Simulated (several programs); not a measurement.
## Many methods on one cell: TlF (Fm-3m)

A 2-atom cell of TlF started from a crystallographic database, relaxed with r2SCAN+rVV10 in the unnamed code, was computed with several methods. The symmetry is Fm-3m (No. 225, cubic); conventional cell a = 5.513 Å, 20.94 Å³ an atom. Around Tl lie 6 F at 2.76 Å; around F lie 6 Tl at 2.76 Å. Spin-unpolarised throughout; all numbers are computed.

```yaml
crystal:
  lattice:
    - [0.00000, 2.75637, 2.75655]
    - [2.75607, 0.00000, 2.75655]
    - [2.75607, 2.75637, 0.00000]
  atoms:
    - { symbol: Tl, position: [0.00000, 0.00000, 0.00000] }
    - { symbol: F, position: [0.50000, 0.50000, 0.50000] }
```

Gaps and times are for a single point on this cell; volume and bulk modulus come from each method's own relaxation or energy curve at fixed shape. Times are rough, from shared hosts (Arm Neoverse N1; Arm Neoverse V1; Arm Neoverse V2). A star marks a curve whose lowest point is an end point. PM6 (MOPAC), PM7 (MOPAC), GFN1-xTB (tblite), GFN2-xTB (tblite) treat a cluster of cells at its zone centre, which samples few k points: where these miss a band edge, the gap comes out too large for that reason alone. Gaps from k meshes are read at a limited set of points (mesh, symmetry points, PBE's band edges), so each method's own least gap may be somewhat smaller. xTB and the PM methods were fitted mostly to molecules, and can miss a solid's gap by electronvolts. Minimal bases can be far off for gaps. Times of the plane-wave ladder aren't listed, since it ran on unlike processors and cards. GLLB-SC's gap includes the derivative discontinuity. G0W0 is at finite bands, cutoff and mesh. d marks a direct gap, i an indirect one (no mark: not told apart), a dash a value that wasn't computed or didn't pass its checks.

| method | kind | gap (eV) | own volume (Å³/atom) | bulk modulus (GPa) | atoms computed | processor time |
| --- | --- | --- | --- | --- | --- | --- |
| PBE-D3(BJ) | semilocal | – | 23.45 | – | 2 | – |
| r2SCAN+rVV10 | semilocal | – | 20.94 | – | 2 | – |
| PBE-D4 | semilocal | – | 23.40 | – | 2 | – |
| light PBE (260 eV and a coarse mesh) | light plane-wave | 1.99 d | – | – | 2 | 0.69 s |
| GFN1-xTB (tblite) | tight binding | 1.72 | – | – | cluster | – |
| PM6 (MOPAC) | semi-empirical | 2.48 | – | – | cluster | – |
| PBE | semilocal | 1.94 d | – | – | 2 | – |
| GFN2-xTB (tblite) | tight binding | 3.99 | – | – | cluster | – |
| LDA | semilocal | 1.79 d | – | – | 2 | – |
| PM7 (MOPAC) | semi-empirical | 9.36 | – | – | cluster | – |
| r2SCAN | semilocal | 2.27 d | – | – | 2 | – |
| PBE/single zeta (GPAW) | small basis | 1.42 d | – | – | 2 | – |
| PBE/SZV (CP2K) | small basis | 1.48 d | 23.21* | 41* | 2 | – |
| GLLB-SC (GPAW) | model potential | 4.11 | – | – | 2 | – |
| G0W0@r2SCAN (180 eV screening cutoff) | many-body | 3.33 | – | – | 2 | – |
| PBE+SOC | semilocal | 1.77 d | – | – | 2 | – |
| PBE/DZVP (CP2K) | small basis | 1.90 d | 23.14* | 33* | 2 | – |
| G0W0@PBE0 (180 eV screening cutoff) | many-body | 3.90 | – | – | 2 | – |
| G0W0@HSE06 (180 eV screening cutoff) | many-body | 3.69 | – | – | 2 | – |
| G0W0@PBE (260 eV screening cutoff) | many-body | 3.21 | – | – | 2 | – |
| G0W0@LDA (140 eV screening cutoff) | many-body | 3.00 | – | – | 2 | – |
| PBE0 | hybrid | 3.52 d | – | – | 2 | – |
| HSE06 | hybrid | 2.86 d | – | – | 2 | – |
| HSE06+SOC | hybrid | 2.70 d | – | – | 2 | – |
| r2SCANh | hybrid | 2.87 d | – | – | 2 | – |
| DDH-PBE0 | hybrid | 3.29 d | – | – | 2 | – |
| r2SCAN0 | hybrid | 3.78 d | – | – | 2 | – |

Against HSE06 (2.86 eV) and with closed or daggered gaps left aside, the nearest gap at the points sampled is that of r2SCANh (+0.01 eV) and the farthest that of PM7 (MOPAC) (+6.50 eV). HSE06 is only a yardstick of convenience, and nearness to it can be luck.

Only the rows marked +SOC include spin-orbit coupling.
